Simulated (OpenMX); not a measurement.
**FeSi2 (Linzhiite) in OpenMX: the effect of starting spin order**

The system is FeSi2 (Linzhiite).

```
Fe Si
1.0
     2.68400    0.00000    0.00000
     0.00000    2.68400    0.00000
     0.00000    0.00000    5.12800
Fe Si
1 2
Direct
  0.00000 0.00000 0.00000
  0.50000 0.50000 0.73000
  0.50000 0.50000 0.27000
```

Alike in all runs:

```yaml
Program: OpenMX 3.8.5
Task: single point
Functional: PBE
Potentials_or_basis: OpenMX 2013 PBE set, Fe6.0H-s3p2d2, Si7.0-s2p2d1, grid cutoff 500 Ry
k_mesh: 7 × 7 × 5
Occupations: fermi-dirac, width 0.05 eV
```

```tsv
starting spin order	spin	starting moments	energy over the lowest run (meV/atom)	largest force (eV/Å)	final net moment (μB)	final largest site moment (μB)
fm	collinear spin, ferromagnetic start	[3.0, 0.0, 0.0] μB	0.0	0.74	0.13	0.14
ferromagnetic start, larger moments	collinear spin, ferromagnetic start	[4.5, 0.0, 0.0] μB	0.0	0.74	0.13	0.14
nm	collinear spin, zero start	[0.0, 0.0, 0.0] μB	?	?	?	?
```

What does the run with starting spin order nm give?

Energy over the lowest run 0.7 meV/atom; largest force 0.76 eV/Å; final net moment 0.00 μB; final largest site moment 0.00 μB.

Caveats: the moment fell far below its start of 4.5 μB, so a state of higher moment may lie lower in energy (some runs).

Timing: 3 timed runs behind this (PBE single point; inputs of 3 atoms) took 4.4 to 6.6 min of wall time each, on one thread of AMD EPYC 7R13 (Zen 3). Launch command: `openmx FeSi2.dat -nt 1 > FeSi2.std`. The hosts were shared with other jobs.
